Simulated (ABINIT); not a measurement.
MnSe:

```xyz
2
Lattice="0.0000 2.7343 2.7343 2.7343 0.0000 2.7343 2.7343 2.7343 0.0000" Properties=species:S:1:pos:R:3 pbc="T T T"
Se    2.7343    2.7343    2.7343
Mn    0.0000    0.0000    0.0000
```

The cell is a database's computed one.

Base run:

| Item | Value |
| --- | --- |
| Program | ABINIT 10.8.3 (patched build) |
| Functional | RPBE |
| Potentials or basis | JTH PAW PBE v2.0 |
| Cutoff | 707 eV |
| k mesh | 8 × 8 × 8 |
| Occupations | fermi-dirac, width 0.05 eV |
| Spin | collinear spin, ferromagnetic start |
| Starting moments | [0.0, 4.0] μB |

Its results: band gap on the k mesh none (metal or under the smearing width); pressure 0.4 GPa; net moment 4.75 μB per cell; site moments Se +0.09; Mn +4.17 μB.

**Question.** After a change of settings the same cell gave: band gap on the k mesh none (metal or under the smearing width); pressure -0.3 GPa; net moment 4.74 μB per cell; site moments Se +0.09; Mn +4.16 μB. Which change was it?
A. functional from RPBE to PBEsol; k mesh from 8 × 8 × 8 to 5 × 5 × 5
B. functional from RPBE to WC
C. functional from RPBE to revPBE
D. functional from RPBE to PBEsol; k mesh from 8 × 8 × 8 to 3 × 3 × 3

**Answer.** C.

Caveats: the PAW data sets were made with another functional, which shifts forces and pressure a little; a cell with one magnetic atom can't hold antiferromagnetic order, which such compounds often take; semilocal functionals often make such compounds metallic where correlation or magnetic order opens a gap, which also shifts bond lengths.

Runs at the PBE level aren't shown here.

Timing: 8 timed runs behind this (inputs of 2 atoms) needed 41 s to 5.3 min of wall time each (median 3.2 min), on one thread of Arm Neoverse V1. For example: PBEsol single point (4 runs), 41 s to 2.8 min each; RPBE band structure, 3.7 min; WC band structure, 3.7 min; revPBE band structure, 4 min. Launch command: `abinit run.abi > log 2>&1`. The times give a sense of scale, and aren't a controlled comparison. The hosts were shared, so the times are rough.
